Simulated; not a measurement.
# AlP with one Al vacancy: a line through an energy map

One line of a two-coordinate grid on AlP with one Al vacancy (15 atoms in the cell, cell charge −3): shift of Al1 across the path, along [1 0 -1] is varied, at path of Al1 from its site (0) to the vacancy (1), 3.842 Å = 0.250.

The COD entry's cell or inner coordinates are ideal or old and differ from later refinements, so a difference from it is no clean test against experiment.

Computed with an electronic-structure code (DFT LDA, scalar-relativistic, plane waves, PAW, unless a step's input says otherwise).

1 further run of the same task is left out (set aside as unsound or not needed).

## Step 1: The structure to begin with

The structure is cubic, space group F-43m (No. 216). The conventional cell has a = 5.434 Å, b = 5.434 Å, c = 5.434 Å, α = 90.00°, β = 90.00°, γ = 90.00°. Al (site symmetry -43m) has 4 P at 2.35 Å as nearest neighbours. Around P (site symmetry -43m) lie 4 Al at 2.35 Å.

Coordinates:

```
Al P
1.0
     0.00000    2.71695    2.71695
     2.71695    0.00000    2.71695
     2.71695    2.71695    0.00000
Al P
1 1
Direct
  0.00000 0.00000 0.00000
  0.75000 0.75000 0.75000
```

This cell was relaxed beforehand with the same method: volume 20.06 Å³/atom, gap on the mesh 1.42 eV.

## Step 2: The scan

Atoms count from 1 in the order of the input.

An atom moved over a plane that holds its own site and a neighbouring vacancy.

First coordinate, path of Al1 from its site (0) to the vacancy (1), 3.842 Å: 11 values from −0.125 to 1.125. Second coordinate, shift of Al1 across the path, along [1 0 -1]: 9 values from −0.500 Å.

Nothing else is relaxed (all other atoms held at the sites of the perfect crystal). Points are written as (first, second).

## Step 3: Grid point (0.250, −0.500 Å)

Contents of input.yaml:

```yaml
crystal:
  lattice:
    - [0.0, -5.4338979818, -5.4338979818]
    - [-5.4338979818, -5.4338979818, 0.0]
    - [-5.4338979818, 0.0, -5.4338979818]
  atoms:
    - { symbol: Al, position: [0.4349355855, 0.375, 0.0650644145] }
    - { symbol: Al, position: [0.5, 0.0, 0.5] }
    - { symbol: Al, position: [0.5, 0.5, 0.5] }
    - { symbol: Al, position: [1.0, 0.0, 0.0] }
    - { symbol: Al, position: [1.0, 0.5, 0.0] }
    - { symbol: Al, position: [1.0, 0.0, 0.5] }
    - { symbol: Al, position: [1.0, 0.5, 0.5] }
    - { symbol: P, position: [0.125, 0.125, 0.125] }
    - { symbol: P, position: [0.125, 0.625, 0.125] }
    - { symbol: P, position: [0.125, 0.125, 0.625] }
    - { symbol: P, position: [0.125, 0.625, 0.625] }
    - { symbol: P, position: [0.625, 0.125, 0.125] }
    - { symbol: P, position: [0.625, 0.625, 0.125] }
    - { symbol: P, position: [0.625, 0.125, 0.625] }
    - { symbol: P, position: [0.625, 0.625, 0.625] }
total_charge: -3
basis:
  ecutwfc: 420
kpoints:
  mp_grid: { grid: [4, 4, 4] }
hamiltonian:
  xc: lda
  pseudopotentials: { kind: paw, paw: { folder: soft_1 } }
scf:
  occupations: { method: gaussian, width: 0.05 }
output:
  forces: true
  stress: true
  eigenvalues: true
  write_density: true
  write_potential: true
  elf: true
  volumetric_format: npy
```

Launch:

```sh
dft run input.yaml --threads 4 --pin off --max-ram 8192MiB --backend cpu --events-out ev --progress --plain --runs-dir out
```

Output, shortened:

```text
Warning: <dir> the record states the generating functional pbe (its physics header spells it `PBE`), which answers neither for hamiltonian.xc's functional nor for the lda family's — results may be inconsistent (PPs are generated against a specific XC)
[...]
Warning: RAYON_NUM_THREADS=4 ignored (pool sized by the plan → 4); use --threads N
[...]
Pseudopotentials: kind: paw
Pseudopotential: Al, paw, valence charge 3, recommended cutoff 420 eV (normal), <dir>
Pseudopotential: P, paw, valence charge 5, recommended cutoff 420 eV (normal), <dir>
Functional definition: SPW92
[...]
Crystal: 15 atoms, lattice volume = 320.896 Å³
Basis set: ecut = 420 eV, 6231 PW (Γ)
Bands: 47, of which v1, the nominal top of the filled ones, is band 32 counted from 1 (31 counted from 0)
Symmetry: 1 space group operations
Space group: P1 (ITA 1), of the structure as read, at distance tolerance 6.8e-5 Å
k-points: 36 of 64 (time reversal used)
[...]
SCF iter   1: F=—  HF=-9384.976068 eV  |F-HF|=—  |Δ(HF+E_count)|=         —  Δρ=4.16e-2  dr2=8.60e0  ethr=3.10e-3  ⟨swp⟩=11.2  Hψ=11256  notcnv=0  defer=24
[...]
SCF iter  10: F=-9381.965725 eV  HF=-9381.965725 eV  |F-HF|=2.51e-8  |Δ(HF+E_count)|=   7.25e-8  Δρ=1.94e-6  dr2=3.63e-8  ethr=1.56e-10  ⟨swp⟩=26.1  Hψ=18407  notcnv=0
[...]
SCF converged after 10 iterations
Free energy (F): -9381.965725 eV
[...]
E sigma→0 (E₀):  -9381.963021 eV
Entropy (-TS):   -0.005408 eV (-0.361 meV/atom)
Fermi energy:    5.785200 eV
[...]
--- Forces (eV/Å), atoms counted from 1 ---
  atom   1  Al    -8.21288323    -5.14512271    11.29323154
  atom   2  Al     0.01326013    -0.73811315    -0.74557690
  atom   3  Al     1.31895947    -0.87008541     0.05462342
  atom   4  Al    -0.93813556    -0.49908877    -0.32078473
  atom   5  Al    -0.57654554     1.69588867     0.56703329
  atom   6  Al     0.03280735     0.25362368     1.36439895
  atom   7  Al    -0.43924156     0.26136389     0.41289197
  atom   8  P      0.43408478    -0.33397949    -0.33816984
[...]
--- Stress (GPa, compression-positive) ---
        0.244977       0.925397      -6.703094
        0.925397      -5.797375      -2.077974
       -6.703094      -2.077974       4.089438
  P = ⅓ Tr σ = -0.4877 GPa (-4.877 kbar)
--- Band table (eV; the first three rows and the last of 36) ---
[...]
```

It took 10 s on 4 threads of Intel Xeon Platinum 8488C (Sapphire Rapids), shared host; peak memory 0.94 GiB.

Density in a lattice plane of the grid's cell (edges 7.68 and 7.68 Å, at 0.125 of the third edge), which holds P.

Ten even steps from '0' (0.04 e/Å³) to '9' (0.75 e/Å³):
```
122333211000000123322211
221111100000000000011112
332100000000100000000012
554210000012332100000013
699631000013577531000013
798874200013798884200013
783268521113783268521113
697249842113697239842113
479879963222479879964222
245677653211245777754211
122333332211123333332221
221111111122222111111122
332100000112332100000123
554310000023554310000013
799631000024799631000014
798874100024898884200014
783268410013893268521113
697139731002597239842123
479989741000259979963222
245677531000013577653212
```
Columns run along the first of these edges and rows up along the second, over one cell in 24 and 20 even steps from the bottom left corner. Atoms in the plane (fractional): P at (0.12, 0.12), P at (0.12, 0.62), P at (0.62, 0.12), P at (0.62, 0.62).

ELF in the same plane.

Values, 12 rows by 12 columns:
```
0.29 0.43 0.52 0.59 0.29 0.06 0.07 0.12 0.41 0.50 0.44 0.32
0.84 0.69 0.21 0.08 0.06 0.30 0.71 0.56 0.13 0.05 0.09 0.45
0.84 0.88 0.70 0.18 0.07 0.59 0.88 0.90 0.79 0.26 0.06 0.46
0.76 0.04 0.43 0.71 0.19 0.52 0.79 0.07 0.50 0.74 0.24 0.46
0.87 0.60 0.09 0.88 0.70 0.44 0.84 0.51 0.04 0.85 0.72 0.40
0.62 0.87 0.74 0.83 0.83 0.28 0.67 0.86 0.75 0.83 0.83 0.31
0.31 0.40 0.45 0.44 0.42 0.32 0.30 0.49 0.57 0.55 0.51 0.39
0.84 0.73 0.23 0.06 0.10 0.44 0.78 0.65 0.20 0.08 0.12 0.49
0.83 0.85 0.73 0.23 0.09 0.54 0.77 0.81 0.69 0.18 0.08 0.53
0.76 0.07 0.47 0.76 0.13 0.52 0.78 0.07 0.41 0.70 0.23 0.56
0.85 0.53 0.11 0.90 0.52 0.18 0.83 0.57 0.03 0.86 0.68 0.52
0.71 0.84 0.80 0.89 0.71 0.07 0.31 0.81 0.78 0.83 0.81 0.30
```
Columns run along the first of these edges and rows up along the second, over one cell in 12 and 12 even steps from the bottom left corner. Atoms in the plane (fractional): P at (0.12, 0.12), P at (0.12, 0.62), P at (0.62, 0.12), P at (0.62, 0.62).

Both are smooth fields of the valence electrons: close to the nuclei they are not physical.

Outside the cores ELF peaks at 0.94 on the P–Al line, 1.2 Å from P; 0.93 beside P, off the lines to its neighbours, 0.9 Å from P.

## Step 4: The same system, input altered

Edit input.yaml of step 3 so:

```diff
@@ -31,9 +31,7 @@
   occupations: { method: gaussian, width: 0.05 }
+  convergence: { dr2_threshold: -1.0e-06 }
+  max_iter: 100
 output:
   forces: true
+  eigenvalues: true
   stress: true
-  eigenvalues: true
-  write_density: true
-  write_potential: true
-  elf: true
-  volumetric_format: npy
```

Launch:

```sh
dft run input.yaml --threads 4 --pin off --max-ram 8192MiB --backend cpu --events-out ev --progress --plain --runs-dir out
```

Output:

```text
Error: invalid value for `scf.convergence.dr2_threshold`: must be finite and > 0; got -0.000001 eV
```

Wall time 0.02 s (4 threads of Intel Xeon Platinum 8488C (Sapphire Rapids), shared host); peak memory 0.043 GiB.

## Step 5: Diagnosis

The run ended at the input check. Its message: «invalid value for `scf.convergence.dr2_threshold`: must be finite and > 0; got -0.000001 eV»

In the input, scf.convergence.dr2_threshold is -1.0e-06. The number typed is not permitted for that setting.

Remedy: delete scf.convergence.dr2_threshold (the default then holds).

## Step 6: Grid point (0.250, −0.375 Å)

Edit input.yaml of step 3 so:

```diff
@@ -6,3 +6,3 @@
   atoms:
-    - { symbol: Al, position: [0.4349355855, 0.375, 0.0650644145] }
+    - { symbol: Al, position: [0.4512016891, 0.375, 0.0487983109] }
     - { symbol: Al, position: [0.5, 0.0, 0.5] }
```

Launch:

```sh
dft run input.yaml --threads 4 --pin off --max-ram 8192MiB --backend cpu --events-out ev --progress --plain --runs-dir out
```

Output, shortened:

```text
Warning: <dir> the record states the generating functional pbe (its physics header spells it `PBE`), which answers neither for hamiltonian.xc's functional nor for the lda family's — results may be inconsistent (PPs are generated against a specific XC)
[...]
Warning: RAYON_NUM_THREADS=4 ignored (pool sized by the plan → 4); use --threads N
[...]
Pseudopotentials: kind: paw
Pseudopotential: Al, paw, valence charge 3, recommended cutoff 420 eV (normal), <dir>
Pseudopotential: P, paw, valence charge 5, recommended cutoff 420 eV (normal), <dir>
Functional definition: SPW92
[...]
Crystal: 15 atoms, lattice volume = 320.896 Å³
Basis set: ecut = 420 eV, 6231 PW (Γ)
Bands: 47, of which v1, the nominal top of the filled ones, is band 32 counted from 1 (31 counted from 0)
Symmetry: 1 space group operations
Space group: P1 (ITA 1), of the structure as read, at distance tolerance 6.8e-5 Å
k-points: 36 of 64 (time reversal used)
[...]
SCF iter   1: F=—  HF=-9384.737084 eV  |F-HF|=—  |Δ(HF+E_count)|=         —  Δρ=4.19e-2  dr2=8.63e0  ethr=3.10e-3  ⟨swp⟩=10.9  Hψ=11178  notcnv=0  defer=24
[...]
SCF iter   9: F=-9381.683692 eV  HF=-9381.683692 eV  |F-HF|=4.22e-8  |Δ(HF+E_count)|=  7.20e-10  Δρ=3.05e-6  dr2=6.60e-8  ethr=1.56e-10  ⟨swp⟩=26.6  Hψ=18756  notcnv=0
[...]
SCF converged after 9 iterations
Free energy (F): -9381.683692 eV
[...]
E sigma→0 (E₀):  -9381.681120 eV
Entropy (-TS):   -0.005144 eV (-0.343 meV/atom)
Fermi energy:    5.809023 eV
[...]
--- Forces (eV/Å), atoms counted from 1 ---
  atom   1  Al    -9.68910623    -6.50002559    14.00822922
  atom   2  Al    -0.07175855    -0.75147346    -0.73476655
  atom   3  Al     1.37564199    -0.83957492     0.11575744
  atom   4  Al    -0.90794223    -0.46806762    -0.41469619
  atom   5  Al    -0.61203583     1.66434905     0.50851327
  atom   6  Al     0.06771856     0.23862251     1.37504569
  atom   7  Al    -0.37134612     0.16943799     0.40289238
  atom   8  P      0.44978594    -0.31354718    -0.31385721
[...]
--- Stress (GPa, compression-positive) ---
       -0.414327       1.575170      -6.876829
        1.575170      -5.429500      -2.969144
       -6.876829      -2.969144       5.108412
  P = ⅓ Tr σ = -0.2451 GPa (-2.451 kbar)
--- Band table (eV; the first three rows and the last of 36) ---
[...]
```

Wall time 9.8 s (4 threads of Intel Xeon Platinum 8488C (Sapphire Rapids), shared host); peak memory 0.94 GiB.

Density in a lattice plane of the grid's cell (edges 7.68 and 7.68 Å, at 0.125 of the third edge), which holds P.

Ten even steps from ' ' (0.04 e/Å³) to '@' (0.75 e/Å³):
```
..::::------::....          ....::----::::::....
::::..........                      ..........::
----::..                ..                  ..::
++++==::..          ..::----::..            ..--
**@@@@**--..        ..--++####++--..        ..--
##@@%%%%##==::      ..--##@@%%%%%%==::      ..--
##%%--::**%%++::......--##%%--::**%%++::......--
**@@##::==@@%%==::....--**@@##::--@@%%==::....--
==##@@%%##@@@@**--::::::==##@@%%##@@@@**==::::::
::==++**####**++--::....::==++########++==::....
..::::----------::::......::------------::::::..
::::..................::::::::..............::::
----::..          ....::----::..          ..::--
++++==--..          ..--++++==--..          ..--
##@@@@**--..        ::==##@@@@**--..        ..==
##@@%%%%##==..      ..==%%@@%%%%%%==::      ..==
##%%--::**%%==..    ..--%%@@--::**%%++::......--
**@@##..--@@##--..    ::++@@##::--@@%%==::..::--
==##@@@@%%@@##==..      ::++@@@@##@@@@**--::::::
::==++**####++--..        ..--**####**++--::..::
```
Columns run along the first of these edges and rows up along the second, over one cell in 24 and 20 even steps from the bottom left corner. Atoms in the plane (fractional): P at (0.12, 0.12), P at (0.12, 0.62), P at (0.62, 0.12), P at (0.62, 0.62).

ELF in the same plane.

Ten even steps from '0' (0.00) to '9' (0.91):
```
257778885200014677777521
443344442001100123433334
886311110124653100001247
999741000258999741000158
999975100268999986200157
865677521268976688631157
850028862258850028863257
994007996358983006986447
999537999547998537998636
699988999633799988999733
256777777521367877777631
444333333334444444444444
886421001246875321111257
999742000257898641000258
999985200257888874100258
865688620268864577521267
840038961158850027863368
983007984127993006986458
999548997213799636998547
799889997300379988998633
```
Columns run along the first of these edges and rows up along the second, over one cell in 24 and 20 even steps from the bottom left corner. Atoms in the plane (fractional): P at (0.12, 0.12), P at (0.12, 0.62), P at (0.62, 0.12), P at (0.62, 0.62).

Both are smooth fields of the valence electrons: close to the nuclei they are not physical.

The highest ELF values outside the cores: 0.94 on the P–Al line, 1.2 Å from P; 0.93 beside P, off the lines to its neighbours, 0.9 Å from P.

(Continued in part 2 of 2.)
